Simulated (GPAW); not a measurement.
Set up this calculation in GPAW 26.7.0, as an ASE script.

| Item | Value |
| --- | --- |
| Task | relaxation of cell and atoms |
| Functional | PBEsol |
| Dispersion | D3 |
| Potentials or basis | PAW data sets generated in the run's folder for this functional |
| Cutoff | 600 eV |
| Basis | pw |
| k mesh | 7 × 7 × 7 |
| Occupations | fermi-dirac, width 0.05 eV |
| Spin | no spin polarisation |
| Maxiter | 150 |
| Optimizer | BFGS |
| Fmax | 0.02 eV/Å |
| Max steps | 60 |
| Convergence | density=1e-05 forces=0.0001 |

AlCu3:

```
Cu Al
1.0
     3.63738    0.00000    0.00000
     0.00000    3.63738    0.00000
     0.00000    0.00000    3.63738
Cu Al
3 1
Direct
  0.00000 0.50000 0.50000
  0.50000 0.00000 0.50000
  0.50000 0.50000 0.00000
  0.00000 0.00000 0.00000
```

The cell comes from a database or a generator and needn't be the stable form of this composition.

These files were run (other wordings do the same):

run.py

```python
from ase import Atoms
from ase.calculators.mixing import SumCalculator
from ase.filters import FrechetCellFilter
from ase.io import write
from ase.optimize import BFGS
from dftd3.ase import DFTD3
from gpaw import GPAW, PW, setup_paths

setup_paths.insert(0, '.')

atoms = Atoms(['Cu', 'Cu', 'Cu', 'Al'],
              cell=[[3.63737667, 0.0, 0.0],
                    [0.0, 3.63737667, 0.0],
                    [0.0, 0.0, 3.63737667]],
              scaled_positions=[[0.0, 0.5, 0.5],
                                [0.5, 0.0, 0.5],
                                [0.5, 0.5, 0.0],
                                [0.0, 0.0, 0.0]],
              pbc=True)

calc = GPAW(mode=PW(600),
            xc='PBEsol',
            kpts={'size': (7, 7, 7), 'gamma': True},
            occupations={'name': 'fermi-dirac', 'width': 0.05},
            nbands=35,
            convergence={'density': 1e-05, 'forces': 0.0001},
            maxiter=150,
            txt='gpaw.txt')
atoms.calc = SumCalculator([calc, DFTD3(method='pbesol', damping='d3zero')])
opt = BFGS(FrechetCellFilter(atoms), trajectory='relax.traj', logfile='-')
done = opt.run(fmax=0.02, steps=60)
calc.write('gs.gpw')
write('result.traj', atoms)
print('Converged:', done)
print('Cell:', atoms.cell.cellpar().round(4))
print('Volume:', round(atoms.get_volume(), 4))
print(atoms.get_scaled_positions().round(5))
```

Potentials or basis: PAW data sets generated in the run's folder for this functional, pw.

Launch:

```console
$ gpaw-setup -f PBEsol Al Cu
$ OMP_NUM_THREADS=1 python run.py
```

It gave:

| Property | Result |
| --- | --- |
| Relaxed volume | 11.58 Å³/atom |
| Relaxed cell | a = 3.592 Å, b = 3.592 Å, c = 3.592 Å, α = 90.00°, β = 90.00°, γ = 90.00° |
| Space group after relaxing (to 0.05 Å) | Pm-3m (No. 221) |
| Energy gained by relaxing | 7.2 meV/atom |
| Ionic steps | 3 |
| Pressure after relaxing | 0.2 GPa |
| Band gap on the k mesh | none (metal or under the smearing width) |
| Dispersion energy per atom | -0.379 eV |

Caveat: with this Cu data set, volumes or pressures lay over 1.5 % or 2 GPa off other programs in two to four cells of ten; the real-space grid changes only in steps as the cell moves; pairwise dispersion overbinds metals, which lowers pressure and volume.

Run time: 86 s on 1 thread of Arm Neoverse V1 (shared host), peak memory 0.2 GiB.
